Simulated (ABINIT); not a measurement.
# CdSe (F-43m) in ABINIT: a series of runs

Aim: see how the results for CdSe move with the level of theory and the settings. Levels: PBEsol, r2SCAN, LDA, TB-mBJ. Tasks: equation of state, band structure.

Program: ABINIT 10.8.3 (patched build). These are calculated values, not measurements. Logs are shortened: lines on timing, memory, paths and dates and some standing lists are left out, and cuts for length are marked. The log counts tension as positive stress, the text compression.

**1. The structure**

Symmetry: F-43m, No. 216, cubic system. Conventional cell: a = 6.141 Å, b = 6.141 Å, c = 6.141 Å, α = 90.00°, β = 90.00°, γ = 90.00°. Cd (site symmetry -43m) is surrounded by 4 Se at 2.66 Å. Se (site symmetry -43m) is surrounded by 4 Cd at 2.66 Å.

Measurements of this composition are mostly on another form, of space group No. 186.

**2. Equation of state, PBEsol**

Contents of run.abi:

```
# Datasets: one volume each
ndtset 7
getwfk -1
scalecart1 3*0.9795861087
scalecart2 3*0.9864848297
scalecart3 3*0.9932883884
scalecart4 3*1.0000000000
scalecart5 3*1.0066227096
scalecart6 3*1.0131594038
scalecart7 3*1.0196128224

# Pseudopotentials
pp_dirpath "./"
pseudos "Cd.GGA_PBE-JTH.xml, Se.GGA_PBE-JTH.xml"

# Structure
acell 3*1.0 Angstrom
rprim
     0.0000000000     3.0702711986     3.0702711986
     3.0702711986     0.0000000000     3.0702711986
     3.0702711986     3.0702711986     0.0000000000
ntypat 2
znucl 48 34
natom 2
typat 1 2
xred
     0.0000000000     0.0000000000     0.0000000000
     0.2500000000     0.2500000000     0.2500000000

# Plane-wave basis
ecut 22.0
pawecutdg 44.0
pawxcdev 0

# k points
kptopt 1
ngkpt 8 8 8
nshiftk 1
shiftk 0.0 0.0 0.0

# Exchange and correlation
ixc -116133

# Bands and occupations
nband 13
occopt 3
tsmear 0.00183747

# SCF cycle
nstep 100
tolvrs 1.0e-9

# Output
iomode 3
prtwf 1
prtden 0
prteig 0
prtebands 0
enunit 2
```

Potentials or basis: JTH PAW PBE v2.0.

Run with:

```
$ abinit run.abi > log 2>&1
```

run.abo:

```text
.Version 10.8.3 of ABINIT
 DATASET    1 : space group F-4 3 m (#216); Bravais cF (face-center cubic)
================================================================================
 Values of the parameters that define the memory need for DATASET  1.
     intxc =       0    ionmov =       0      iscf =      17    lmnmax =      18
     lnmax =       6     mgfft =      36  mpssoang =       3    mqgrid =    3001
     natom =       2  nloc_mem =       2    nspden =       1   nspinor =       1
    nsppol =       1      nsym =      24    n1xccc =       1    ntypat =       2
    occopt =       3   xclevel =       2
       mpw =        1832          nfft =       46656          nkpt =          29
 PAW method is used; the additional fine FFT grid is defined by:
   mgfftf=        50    nfftf =    125000
================================================================================
================================================================================
[... 71 lines left out ...]
 DATASET    7 : space group F-4 3 m (#216); Bravais cF (face-center cubic)
================================================================================
 Values of the parameters that define the memory need for DATASET  7.
     intxc =       0    ionmov =       0      iscf =      17    lmnmax =      18
     lnmax =       6     mgfft =      36  mpssoang =       3    mqgrid =    3001
     natom =       2  nloc_mem =       2    nspden =       1   nspinor =       1
    nsppol =       1      nsym =      24    n1xccc =       1    ntypat =       2
    occopt =       3   xclevel =       2
       mpw =        2051          nfft =       46656          nkpt =          29
 PAW method is used; the additional fine FFT grid is defined by:
   mgfftf=        50    nfftf =    125000
================================================================================
================================================================================

--------------------------------------------------------------------------------
------------- Echo of variables that govern the present computation ------------
--------------------------------------------------------------------------------
 -outvars: echo values of preprocessed input variables --------
            acell      1.8897261259E+00  1.8897261259E+00  1.8897261259E+00 Bohr
              amu      1.12411000E+02  7.89600000E+01
             ecut      2.20000000E+01 Hartree
           enunit           2
           getwfk          -1
              ixc     -116133
           jdtset        1    2    3    4    5    6    7
         kptrlatt        8    0    0      0    8    0      0    0    8
          kptrlen1     6.43018116E+01
          kptrlen2     6.47546562E+01
          kptrlen3     6.52012541E+01
          kptrlen4     6.56418165E+01
          kptrlen5     6.60765432E+01
          kptrlen6     6.65056237E+01
          kptrlen7     6.69292378E+01
            natom           2
            nband          13
           ndtset           7
            ngfft          36      36      36
          ngfftdg          50      50      50
             nkpt          29
            nstep         100
             nsym          24
           ntypat           2
           occopt           3
        pawecutdg      4.40000000E+01 Hartree
         pawxcdev           0
           prtden           0
        prtebands           0
           prteig           0
            rprim1     0.0000000000E+00  3.0075950161E+00  3.0075950161E+00
                       3.0075950161E+00  0.0000000000E+00  3.0075950161E+00
                       3.0075950161E+00  3.0075950161E+00  0.0000000000E+00
            rprim2     0.0000000000E+00  3.0287759605E+00  3.0287759605E+00
                       3.0287759605E+00  0.0000000000E+00  3.0287759605E+00
                       3.0287759605E+00  3.0287759605E+00  0.0000000000E+00
            rprim3     0.0000000000E+00  3.0496647308E+00  3.0496647308E+00
                       3.0496647308E+00  0.0000000000E+00  3.0496647308E+00
                       3.0496647308E+00  3.0496647308E+00  0.0000000000E+00
            rprim4     0.0000000000E+00  3.0702711986E+00  3.0702711986E+00
                       3.0702711986E+00  0.0000000000E+00  3.0702711986E+00
                       3.0702711986E+00  3.0702711986E+00  0.0000000000E+00
            rprim5     0.0000000000E+00  3.0906047131E+00  3.0906047131E+00
                       3.0906047131E+00  0.0000000000E+00  3.0906047131E+00
                       3.0906047131E+00  3.0906047131E+00  0.0000000000E+00
            rprim6     0.0000000000E+00  3.1106741371E+00  3.1106741371E+00
                       3.1106741371E+00  0.0000000000E+00  3.1106741371E+00
                       3.1106741371E+00  3.1106741371E+00  0.0000000000E+00
            rprim7     0.0000000000E+00  3.1304878823E+00  3.1304878823E+00
                       3.1304878823E+00  0.0000000000E+00  3.1304878823E+00
                       3.1304878823E+00  3.1304878823E+00  0.0000000000E+00
          spgroup         216
           tolvrs      1.00000000E-09
           tsmear      1.83747000E-03 Hartree
            typat      1  2
           useylm           1
           xangst1     0.0000000000E+00  0.0000000000E+00  0.0000000000E+00
                       1.5037975080E+00  1.5037975080E+00  1.5037975080E+00
           xangst2     0.0000000000E+00  0.0000000000E+00  0.0000000000E+00
                       1.5143879802E+00  1.5143879802E+00  1.5143879802E+00
           xangst3     0.0000000000E+00  0.0000000000E+00  0.0000000000E+00
                       1.5248323654E+00  1.5248323654E+00  1.5248323654E+00
           xangst4     0.0000000000E+00  0.0000000000E+00  0.0000000000E+00
                       1.5351355993E+00  1.5351355993E+00  1.5351355993E+00
           xangst5     0.0000000000E+00  0.0000000000E+00  0.0000000000E+00
                       1.5453023566E+00  1.5453023566E+00  1.5453023566E+00
           xangst6     0.0000000000E+00  0.0000000000E+00  0.0000000000E+00
                       1.5553370685E+00  1.5553370685E+00  1.5553370685E+00
           xangst7     0.0000000000E+00  0.0000000000E+00  0.0000000000E+00
                       1.5652439412E+00  1.5652439412E+00  1.5652439412E+00
            xcart1     0.0000000000E+00  0.0000000000E+00  0.0000000000E+00
                       2.8417654390E+00  2.8417654390E+00  2.8417654390E+00
            xcart2     0.0000000000E+00  0.0000000000E+00  0.0000000000E+00
                       2.8617785310E+00  2.8617785310E+00  2.8617785310E+00
            xcart3     0.0000000000E+00  0.0000000000E+00  0.0000000000E+00
                       2.8815155585E+00  2.8815155585E+00  2.8815155585E+00
            xcart4     0.0000000000E+00  0.0000000000E+00  0.0000000000E+00
                       2.9009858488E+00  2.9009858488E+00  2.9009858488E+00
            xcart5     0.0000000000E+00  0.0000000000E+00  0.0000000000E+00
                       2.9201982356E+00  2.9201982356E+00  2.9201982356E+00
            xcart6     0.0000000000E+00  0.0000000000E+00  0.0000000000E+00
                       2.9391610930E+00  2.9391610930E+00  2.9391610930E+00
            xcart7     0.0000000000E+00  0.0000000000E+00  0.0000000000E+00
                       2.9578823690E+00  2.9578823690E+00  2.9578823690E+00
             xred      0.0000000000E+00  0.0000000000E+00  0.0000000000E+00
                       2.5000000000E-01  2.5000000000E-01  2.5000000000E-01
            znucl       48.00000   34.00000

================================================================================

 chkinp: Checking input parameters for consistency, jdtset=   1.

 chkinp: Checking input parameters for consistency, jdtset=   2.
[... 36 lines left out ...]
 getcut: wavevector=  0.0000  0.0000  0.0000  ngfft=  50  50  50
         ecut(hartree)=     44.000   => boxcut(ratio)=   2.08410

--- Pseudopotential description ------------------------------------------------
- pspini: atom type   1  psp file is ./Cd.GGA_PBE-JTH.xml
 Pseudopotential format is: paw10
 basis_size (lnmax)=  6 (lmn_size= 18), orbitals=   0   0   1   1   2   2
 Spheres core radius: rc_sph= 2.50233826
 Shapefunction is BESSEL type: shapef(r,l)=aa(1,l)*jl(q(1,l)*r)+aa(2,l)*jl(q(2,l)*r)
 Radius for shape functions =  2.31074885
 Compensation charge density is not taken into account in XC energy/potential

- pspini: atom type   2  psp file is ./Se.GGA_PBE-JTH.xml
 Pseudopotential format is: paw10
 basis_size (lnmax)=  4 (lmn_size=  8), orbitals=   0   0   1   1
 Spheres core radius: rc_sph= 2.21132333
 Shapefunction is BESSEL type: shapef(r,l)=aa(1,l)*jl(q(1,l)*r)+aa(2,l)*jl(q(2,l)*r)
 Radius for shape functions =  2.00656599
 Compensation charge density is not taken into account in XC energy/potential

   1.02651429E+03                                ecore*ucvol(ha*bohr**3)
--------------------------------------------------------------------------------

================================================================================

--- !BeginCycle
iteration_state: {dtset: 1, }
solver: {iscf: 17, nstep: 100, nline: 4, wfoptalg: 10, }
tolerances: {tolvrs: 1.00E-09, }
...
[... 1350 lines left out ...]
-Cartesian components of stress tensor (GPa)         [Pressure= -3.6622E+00 GPa]
- sigma(1 1)=  3.66220565E+00  sigma(3 2)=  0.00000000E+00
- sigma(2 2)=  3.66220565E+00  sigma(3 1)=  0.00000000E+00
- sigma(3 3)=  3.66220565E+00  sigma(2 1)=  0.00000000E+00

== END DATASET(S) ==============================================================
================================================================================

 -outvars: echo values of variables after computation  --------
            acell      1.8897261259E+00  1.8897261259E+00  1.8897261259E+00 Bohr
           etotal1    -5.7180809901E+01
           etotal2    -5.7181166034E+01
           etotal3    -5.7181214973E+01
           etotal4    -5.7180988858E+01
           etotal5    -5.7180519030E+01
           etotal6    -5.7179831531E+01
           etotal7    -5.7178952010E+01
            fcart1     1.3836054175E-46  1.1844068770E-29 -1.3836054175E-46
                      -1.3836054175E-46 -1.1844068770E-29  1.3836054175E-46
            fcart2     1.0291085354E-29  5.1455426772E-30 -2.0582170709E-29
                      -1.0291085354E-29 -5.1455426772E-30  2.0582170709E-29
            fcart3     1.0950638845E-30  7.3004258969E-30 -4.0152342433E-30
                      -1.0950638845E-30 -7.3004258969E-30  4.0152342433E-30
            fcart4    -0.0000000000E+00 -0.0000000000E+00 -0.0000000000E+00
                      -0.0000000000E+00 -0.0000000000E+00 -0.0000000000E+00
            fcart5    -0.0000000000E+00 -0.0000000000E+00 -0.0000000000E+00
                      -0.0000000000E+00 -0.0000000000E+00 -0.0000000000E+00
[... 38 lines left out ...]
                       0.0000000000E+00  0.0000000000E+00  0.0000000000E+00
           xangst1     0.0000000000E+00  0.0000000000E+00  0.0000000000E+00
                       1.5037975080E+00  1.5037975080E+00  1.5037975080E+00
           xangst2     0.0000000000E+00  0.0000000000E+00  0.0000000000E+00
                       1.5143879802E+00  1.5143879802E+00  1.5143879802E+00
           xangst3     0.0000000000E+00  0.0000000000E+00  0.0000000000E+00
                       1.5248323654E+00  1.5248323654E+00  1.5248323654E+00
           xangst4     0.0000000000E+00  0.0000000000E+00  0.0000000000E+00
                       1.5351355993E+00  1.5351355993E+00  1.5351355993E+00
           xangst5     0.0000000000E+00  0.0000000000E+00  0.0000000000E+00
                       1.5453023566E+00  1.5453023566E+00  1.5453023566E+00
           xangst6     0.0000000000E+00  0.0000000000E+00  0.0000000000E+00
                       1.5553370685E+00  1.5553370685E+00  1.5553370685E+00
           xangst7     0.0000000000E+00  0.0000000000E+00  0.0000000000E+00
                       1.5652439412E+00  1.5652439412E+00  1.5652439412E+00
             xred      0.0000000000E+00  0.0000000000E+00  0.0000000000E+00
                       2.5000000000E-01  2.5000000000E-01  2.5000000000E-01
 Calculation completed.
```

It took 10 min on 1 thread of Arm Neoverse N1, shared host; peak memory 0.17 GiB.

Results:

```
Equilibrium volume                      : 28.17 Å³/atom
Bulk modulus                            : 52 GPa
Pressure derivative of the bulk modulus : 4.7
```

Energy against volume, from the lowest point:
| volume (Å³/atom) | energy (meV/atom) |
| --- | --- |
| 27.206 | 5.51 |
| 27.784 | 0.67 |
| 28.363 | 0.00 |
| 28.942 | 3.08 |
| 29.521 | 9.47 |
| 30.100 | 18.82 |
| 30.679 | 30.79 |

Caveat: pressures at fixed basis lie under the slope of the energies; the PAW data sets were made with another functional, which shifts forces and pressure a little.

**3. Equation of state, r2SCAN**

Contents of run.abi:

```
# Datasets: one volume each
ndtset 7
getwfk -1
scalecart1 3*0.9795861087
scalecart2 3*0.9864848297
scalecart3 3*0.9932883884
scalecart4 3*1.0000000000
scalecart5 3*1.0066227096
scalecart6 3*1.0131594038
scalecart7 3*1.0196128224

# Pseudopotentials
pp_dirpath "./"
pseudos "Cd.GGA_PBE-JTH.xml, Se.GGA_PBE-JTH.xml"

# Structure
acell 4.3420191692 4.3420191692 4.3420191692 Angstrom
rprim
     0.0000000000     0.7071067812     0.7071067812
     0.7071067812     0.0000000000     0.7071067812
     0.7071067812     0.7071067812     0.0000000000
ntypat 2
znucl 48 34
natom 2
typat 1 2
xred
     0.0000000000     0.0000000000     0.0000000000
     0.2500000000     0.2500000000     0.2500000000

# Plane-wave basis
ecut 707.496042 eV
pawecutdg 48.0

# k points
kptopt 1
ngkpt 8 8 8
nshiftk 1
shiftk 0.0 0.0 0.0

# Exchange and correlation
ixc -497498
usekden 1
pawxcdev 0

# Bands and occupations
nband 13
occopt 3
tsmear 0.05 eV

# SCF cycle
nstep 100
tolvrs 1.0e-7

# Output
iomode 3
prtwf 1
prtden 0
prteig 0
prtebands 0
enunit 1
```

Potentials or basis: JTH PAW PBE v2.0.

Run with:

```
$ abinit run.abi > log 2>&1
```

Wall time 26 min (1 thread of Intel Xeon Platinum 8259CL at 2.50GHz (Skylake/Cascade Lake), shared host); peak memory 0.23 GiB.

Results (log left out):

| Item | Value |
| --- | --- |
| Equilibrium volume | 28.87 Å³/atom |
| Bulk modulus | 52 GPa |
| Pressure derivative of the bulk modulus | 4.6 (rough: it moves with the points fitted) |

Energy against volume, from the lowest point:
| volume (Å³/atom) | energy (meV/atom) |
| --- | --- |
| 27.206 | 17.31 |
| 27.784 | 7.15 |
| 28.363 | 1.55 |
| 28.942 | 0.00 |
| 29.521 | 2.32 |
| 30.100 | 7.88 |
| 30.679 | 16.31 |

Caveat: pressures at fixed basis lie under the slope of the energies; the PAW data sets were made with another functional, which shifts forces and pressure a little.

**4. Equation of state, LDA**

Edit run.abi of step 3 so:

```diff
@@ -13,3 +13,3 @@
 pp_dirpath "./"
-pseudos "Cd.GGA_PBE-JTH.xml, Se.GGA_PBE-JTH.xml"
+pseudos "Cd.LDA_PW-JTH.xml, Se.LDA_PW-JTH.xml"
 
@@ -30,4 +30,4 @@
 # Plane-wave basis
-ecut 707.496042 eV
-pawecutdg 48.0
+ecut 598.650497 eV
+pawecutdg 44.0
 
@@ -40,5 +40,3 @@
 # Exchange and correlation
-ixc -497498
-usekden 1
-pawxcdev 0
+ixc 7
 
@@ -51,3 +49,3 @@
 nstep 100
-tolvrs 1.0e-7
+tolvrs 1.0e-9
```

Potentials or basis: JTH PAW LDA v2.0.

Run with:

```
$ abinit run.abi > log 2>&1
```

Run time: 2.9 min. Hardware: 1 thread of Arm Neoverse V1, shared host; peak memory 0.16 GiB.

The run converged. Its results:

| Quantity | Value |
| --- | --- |
| Equilibrium volume | 27.14 Å³/atom (rough: see the caveat) |
| Bulk modulus | 58 GPa (rough) |

Energy against volume, from the lowest point:
```
volume (Å³/atom)  energy (meV/atom)
          27.206               0.00
          27.784               2.66
          28.363               9.23
          28.942              19.26
          29.521              32.35
          30.100              48.14
          30.679              66.31
```

Caveat: pressures at fixed basis lie under the slope of the energies; the minimum lies near or beyond the end of the volumes run.

**5. Band structure, TB-mBJ**

Contents of run.abi:

```
# Datasets: ground state, then fixed potential
ndtset 2

# Pseudopotentials
pp_dirpath "./"
pseudos "Cd.hgh, Se.hgh"

# Structure
acell 4.3420191692 4.3420191692 4.3420191692 Angstrom
rprim
     0.0000000000     0.7071067812     0.7071067812
     0.7071067812     0.0000000000     0.7071067812
     0.7071067812     0.7071067812     0.0000000000
ntypat 2
znucl 48 34
natom 2
typat 1 2
xcart
     0.0000000000     0.0000000000     0.0000000000
     1.5351355993     1.5351355993     1.5351355993 Angstrom

# Plane-wave basis
ecut 870.764360 eV

# Exchange and correlation
ixc -208012
usekden 1

# Bands and occupations
occopt 3
tsmear 0.05 eV

# SCF cycle
nstep 100
diemix 0.3
optforces 0
optstress 0

# Output
iomode 3
prtwf 0
prteig 0
prtebands 0
enunit 1
prtden1 1
prtkden1 1

# Dataset 1
kptopt1 1
ngkpt1 8 8 8
nshiftk1 1
shiftk1 0.0 0.0 0.0
nband1 8
tolvrs1 1.0e-9

# Dataset 2: bands along G-X-W-K-G-L-U-W-L-K
iscf2 -2
getden2 1
getkden2 1
nband2 14
nbdbuf2 4
tolwfr2 1.0e-11
kptopt2 -9
ndivsm2 5
prteig2 1
kptbounds2
     0.0000000000     0.0000000000     0.0000000000
     0.5000000000     0.0000000000     0.5000000000
     0.5000000000     0.2500000000     0.7500000000
     0.3750000000     0.3750000000     0.7500000000
     0.0000000000     0.0000000000     0.0000000000
     0.5000000000     0.5000000000     0.5000000000
     0.6250000000     0.2500000000     0.6250000000
     0.5000000000     0.2500000000     0.7500000000
     0.5000000000     0.5000000000     0.5000000000
     0.3750000000     0.3750000000     0.7500000000
```

Potentials or basis: HGH LDA.

Run with:

```
$ abinit run.abi > log 2>&1
```

Run time: 6.1 min. Hardware: 1 thread of Arm Neoverse V1, shared host; peak memory 0.15 GiB.

Results (log left out):

* Band gap on the k mesh: 2.30 eV, direct
* Band gap along the path: 2.31 eV, direct
* Valence electrons inside the program's atomic spheres: Cd 0.29; Se 3.28

Levels at the corners of the path, in eV from the valence-band top:
```tsv
point	band 2	band 3	band 4	band 5	band 6	band 7
Γ	0.00	0.00	0.00	2.31	7.07	7.07
X	-3.34	-1.40	-1.40	4.51	5.00	10.53
W	-3.14	-1.82	-1.63	6.29	6.37	7.84
K	-3.19	-1.97	-1.15	5.03	6.41	9.36
Γ	0.00	0.00	0.00	2.31	7.07	7.07
L	-3.50	-0.56	-0.56	3.88	7.53	7.53
U	-3.19	-1.97	-1.15	5.03	6.41	9.36
W	-3.14	-1.82	-1.63	6.29	6.37	7.84
L	-3.50	-0.56	-0.56	3.88	7.53	7.53
K	-3.19	-1.97	-1.15	5.03	6.41	9.36
```

Caveat: the constant c of TB-mBJ comes from the pseudo density here, which moves gaps by up to 0.3 eV between sets of potentials; the potentials were made for another functional, which shifts forces and pressure; HGH potentials are hard and often keep d shells in the core, so these values are rough.

**6. Summary**

```tsv
level	potentials or basis	cutoff (eV)	fine-grid cutoff	V0 of scaled cells (Å³/atom)	B0 (GPa)
PBEsol	JTH PAW PBE v2.0	599	1197.3 eV	28.17	52
r2SCAN	JTH PAW PBE v2.0	707	1306.15 eV	28.87	52
LDA	JTH PAW LDA v2.0	599	1197.3 eV	-	-
```

Alike in all rows: task equation of state; no spin polarisation; cell as given; k mesh 8 × 8 × 8; smearing fermi-dirac 0.05 eV.

Caveats: pressures at fixed basis lie under the slope of the energies; the PAW data sets were made with another functional, which shifts forces and pressure a little (some runs); the minimum lies near or beyond the end of the volumes run (some runs).

Absolute energies hang on the potentials; compare differences alone.
